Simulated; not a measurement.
# YTl: a vibration from a frozen displacement

Level of theory: DFT PBEsol, scalar-relativistic, plane waves, PAW. Settings: plane waves to 420 eV, k-mesh 12×12×12 (Γ-centred), Gaussian smearing 0.15 eV. Spin–orbit coupling is left out, which matters for the heavy elements here. No spin polarisation. Energies are free energies at this smearing, counted from the undisturbed cell; pressure is positive in compression.

Zero of the scan (as given, not relaxed at this level; it stands at -0.7 GPa, and it needn't be the usual structure):

```xyz
2
Lattice="3.7510 0.0000 0.0000 0.0000 3.7510 0.0000 0.0000 0.0000 3.7510" Properties=species:S:1:pos:R:3 pbc="T T T"
Y     1.8755    1.8755    1.8755
Tl    0.0000    0.0000    0.0000
```

Every Y atom is moved by x along the Cartesian unit vector (-0.577, -0.577, -0.577); the cell and all other atoms stay fixed. The cell's volume is 52.78 Å³; the moved atoms weigh 88.906 u together and the others 204.380 u. Some rows repeat others by symmetry and weren't run.

```
  x (Å)  ΔE (meV/cell) total force on the moved atoms along the move (eV/Å) pressure (GPa)
-0.3000         113.23                                                0.8366          0.5178
-0.2625          84.52                                                0.6973          0.2087
-0.2250          60.76                                                0.5726         -0.0499
-0.1875          41.43                                                0.4600         -0.2618
-0.1500          26.12                                                0.3573         -0.4304
-0.1125          14.53                                                0.2621         -0.5586
-0.0750           6.41                                                0.1720         -0.6486
-0.0375           1.59                                                0.0852         -0.7021
 0.0000           0.00                                                0.0000         -0.7199
 0.0375           1.59                                               -0.0852         -0.7021
 0.0750           6.41                                               -0.1720         -0.6486
 0.1125          14.53                                               -0.2621         -0.5586
 0.1500          26.12                                               -0.3573         -0.4304
 0.1875          41.43                                               -0.4600         -0.2618
 0.2250          60.76                                               -0.5726         -0.0499
 0.2625          84.52                                               -0.6973          0.2087
 0.3000         113.23                                               -0.8366          0.5178
```

Q: What frequency belongs to this motion?

A: The force constant is k = −dF/dx = 2.272 eV/Å², from the parabola through x = -0.0375, 0 and 0.0375. In every cell the moved atoms swing against the rest, so the mass is μ = m₁m₂/(m₁ + m₂) = 61.955 u, and ν̃ = 521.5 cm⁻¹ × √(|k|/μ) = 100 cm⁻¹. To first order in x, and within 1 %, the force on every atom lies along the move and, within each of the two groups, in proportion to the atom's mass, so this is itself a mode at the zone centre of this cell.

Q: How far does the harmonic law reach?

A: At x = -0.300 Å, kx²/2 = 102.26 meV against the computed 113.23 meV (+10.7 %): the well stiffens in this direction at large amplitude.

Q: The pressure changes with x². What does that say about the frequency under compression?

A: With E = k(V)x²/2, k ∝ V^(−2γ) and x scaling with the cell as V^(1/3), P − P0 = −∂E/∂V = (2γ − 2/3) ΔE/V. At x = 0.0750 Å, V(P − P0) = 52.78 × 0.07123 / 160.2 eV = 23.46 meV and ΔE = 6.41 meV, so γ = 1/3 + V(P − P0)/(2ΔE) = 2.16. This is the Grüneisen parameter of the motion under uniform scaling of the cell: shrinking the cell evenly by 1 % in volume raises the frequency by about 2.16 %.

In a metal these slopes depend on the k mesh and the smearing.

Time and hardware: 9 of the runs behind this (PBEsol single point; inputs of 2 atoms) needed 4.1 to 16 s of wall time each (median 15 s), on one thread of Arm Neoverse V1. Launch command: `dft run input.yaml --threads 1 --pin off --max-ram 2560MiB --backend cpu --events-out ev --progress --plain --runs-dir out`. The hosts were shared, and the program was a development build.
